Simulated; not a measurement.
## How much do the gradients of MgTi₄P₆O₂₄ depend on the method?

Cell: a computed structure from the Materials Project (it need not be an observed phase), atoms as given.

```cif
data_MgTi4P6O24
_symmetry_space_group_name_H-M 'R-3:H'
_symmetry_Int_Tables_number 148
_cell_length_a 8.6552
_cell_length_b 8.6552
_cell_length_c 20.9260
_cell_angle_alpha 90.000
_cell_angle_beta 90.000
_cell_angle_gamma 120.000
loop_
_atom_site_label
_atom_site_type_symbol
_atom_site_symmetry_multiplicity
_atom_site_Wyckoff_symbol
_atom_site_fract_x
_atom_site_fract_y
_atom_site_fract_z
Mg Mg 3 b 0.0000 0.0000 0.5000
Ti2 Ti 6 c 0.0000 0.0000 0.6468
Ti3 Ti 6 c 0.0000 0.0000 0.1333
P P 18 f 0.0490 0.6756 0.4204
O12 O 18 f 0.8173 0.0100 0.6919
O15 O 18 f 0.4753 0.1562 0.5212
O24 O 18 f 0.9728 0.1562 0.5766
O27 O 18 f 0.6450 0.1362 0.4171
```

One atom of each set is listed; the run and its k-mesh use a cell of 35 atoms with edges of 8.58, 8.58, 8.58 Å.

First run. The numbers come from a DFT calculation (PBE, plane waves and PAW, scalar-relativistic, 420 eV cutoff, Γ-centred 3×3×3 k-points, Fermi–Dirac smearing 0.02 eV).

```
site  V_zz (10²¹ V/m²)     η
  Mg             -1.35  0.00
 Ti2            -0.079  0.00
 Ti3              2.02  0.00
   P              1.62  0.91
 O12              9.78  0.07
 O15              9.96  0.08
 O24              9.56  0.61
 O27              9.40  0.16
```

Second run. The same atoms and settings, except that the functional is r2SCAN and the cutoff is 500 eV.

Problem. What does the second run give?

Solution. 

```
site    V_zz     η  change of V_zz
  Mg   -1.23  0.00           +0.12
 Ti2  -0.042  0.00           +0.04
 Ti3    1.94  0.00           -0.08
   P    1.67  0.95           +0.05
 O12   10.03  0.07           +0.25
 O15   10.14  0.08           +0.18
 O24    9.68  0.62           +0.12
 O27    9.66  0.16           +0.26
```

The largest change of V_zz is on O27, from 9.40 to 9.66. In per cent, |V_zz| changes by -9 on Mg, -4 on Ti, +3 on P, +1 to +3 on O (all sites that start above 0.5).

For the first run: The largest force is 0.3 eV/Å, so the atoms aren't at the calculated equilibrium and relaxing them would move these values.
For the second run: At this cell the principal stresses reach 5 GPa in size with r2SCAN, which can matter for small gradients. The largest force is 0.4 eV/Å, so the atoms aren't at the calculated equilibrium and relaxing them would move these values.

Of two timed runs behind this (inputs of 35 atoms), the shorter took 31 s of wall time and the longer 60 s, on one thread of Intel Xeon 6975P-C (Granite Rapids). Launch command: `dft run input.yaml --threads 1 --pin off --max-ram 2560MiB --backend cpu --events-out ev --progress --plain --runs-dir out`. The hosts were shared, and the program was a development build.
